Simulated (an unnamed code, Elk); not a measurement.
Core holes on Tl in YTl

```yaml
crystal:
  lattice:
    - [0.00000, 3.75100, 3.75100]
    - [3.75100, 0.00000, 3.75100]
    - [3.75100, 3.75100, 0.00000]
  atoms:
    - { symbol: Y, position: [0.25000, 0.25000, 0.25000] }
    - { symbol: Y, position: [0.75000, 0.75000, 0.75000] }
    - { symbol: Tl, position: [0.00000, 0.00000, 0.00000] }
    - { symbol: Tl, position: [0.50000, 0.50000, 0.50000] }
```

The cell is entry 1527195 of the Crystallography Open Database, unrelaxed.

All numbers are PBE results (scalar-relativistic) from Elk 11.2.3 (with local patches), with a Γ-centred 6×6×6 k mesh, Fermi–Dirac smearing of 0.082 eV, R·Kmax = 7, lmax = 8, sphere radii Y 2.80, Tl 3.02 bohr, no spin polarisation. Methods: all-electron APW+lo with Dirac cores.

Spin–orbit coupling is left out of the bands (the Dirac cores keep it), which matters for the heavy atoms. Elk's basis wasn't converged run by run.

Part or all of an electron is taken from a core state of atom 3 (Tl) and put into the lowest empty bands, so the cell stays neutral. The hole repeats at 5.3 Å and is shared by both spins, which makes its energy higher than that of a spin-polarised hole, most of all for deep s shells.

```tsv
hole	ground-state level below the Fermi level (eV)	ΔE per electron (eV)	level below the new Fermi level (eV)	valence charge drawn into the sphere (e)
0.50 in 4f7/2	108.09	?	116.98	0.381
1.00 in 4f7/2	108.09	116.94	126.10	0.779
1.00 in 4f5/2	112.69	121.68	130.98	0.779
```

Give the missing entry: row "0.50 in 4f7/2", column "ΔE per electron (eV)".

112.40.

Which two entries should agree by Slater's transition-state argument, and do they?

The level at half a hole and the energy of the whole hole: 116.98 against 116.94 eV, a difference of 0.04 eV. The whole hole costs 8.9 eV more than the depth of the ground-state level.

What spin–orbit splitting do the two whole holes give?

4.74 eV, against 4.60 eV between the ground-state levels.

What does the unnamed code give on PAW files with a hole dataset, in the same cell and mesh (cutoff 420 eV, files made under PBE, valence without spin)?

4f 118.24 eV. For p, d and f shells these are weighted means of the spin–orbit lines, which lie above the line of higher j. The two programs treat the hole's spin and the core's relativity in different ways, so their absolute values needn't agree.

Wall times with 4 atoms in the input: unnamed code, 3.5 s, on one thread of Intel Xeon 6975P-C (Granite Rapids). The times give a sense of scale. The hosts were shared, so the times are rough. The unnamed code was a development build.
